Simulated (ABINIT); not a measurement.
MgTe:

```
Te Mg
1.0
     4.52000    0.00000    0.00000
    -2.26000    3.91443    0.00000
     0.00000    0.00000    7.33000
Te Mg
2 2
Direct
  0.66667 0.33333 0.88500
  0.33333 0.66667 0.38500
  0.66667 0.33333 0.50000
  0.33333 0.66667 0.00000
```

| Quantity | Value |
| --- | --- |
| Program | ABINIT 10.8.3 (patched build) |
| Task | single point |
| Functional | PBE |
| Potentials or basis | JTH PAW PBE v2.0 |
| Cutoff | 517 eV |
| k mesh | 7 × 7 × 4 |
| Occupations | fermi-dirac, width 0.05 eV |
| Spin | no spin polarisation |

On this cell: pressure 2.3 GPa; largest force 0.236 eV/Å; band gap on the k mesh 2.56 eV, direct.

The same run follows on a disturbed copy (atoms moved at random, drawn with an rms of 0.05 Å):

```xyz
4
Lattice="4.5200 0.0000 0.0000 -2.2600 3.9144 0.0000 0.0000 0.0000 7.3300" Properties=species:S:1:pos:R:3 pbc="T T T"
Te    2.2785    1.3147    6.5512
Te    0.0286    2.6116    2.7888
Mg    2.2627    1.2591    3.6504
Mg   -0.0238    2.6745    0.0118
```

Task: What does the disturbed cell give?

Result: The energy moves by +12.3 meV/atom; pressure 2.4 GPa; largest force 0.712 eV/Å; band gap on the k mesh 2.53 eV, direct.

Forces on the atoms (eV/Å):
```
Te  -0.198  0.288 -0.620
Te  -0.116 -0.248  0.048
Mg   0.130  0.262  0.429
Mg   0.184 -0.301  0.143
```

Stress tensor (GPa, compression positive):
```
 2.25  0.13  0.29
 0.13  3.77 -0.06
 0.29 -0.06  1.26
```

Caveats: spin-orbit coupling is left out, which moves the levels of the heavy elements; an odd mesh through Γ misses points on the zone boundary, where band edges often lie (some runs).

Timing: of two timed runs behind this (PBE single point; inputs of 4 atoms), the shorter took 62 s of wall time and the longer 4.7 min, on one thread of Arm Neoverse V1. Launch command: `abinit run.abi > log 2>&1`. The hosts were shared with other jobs.
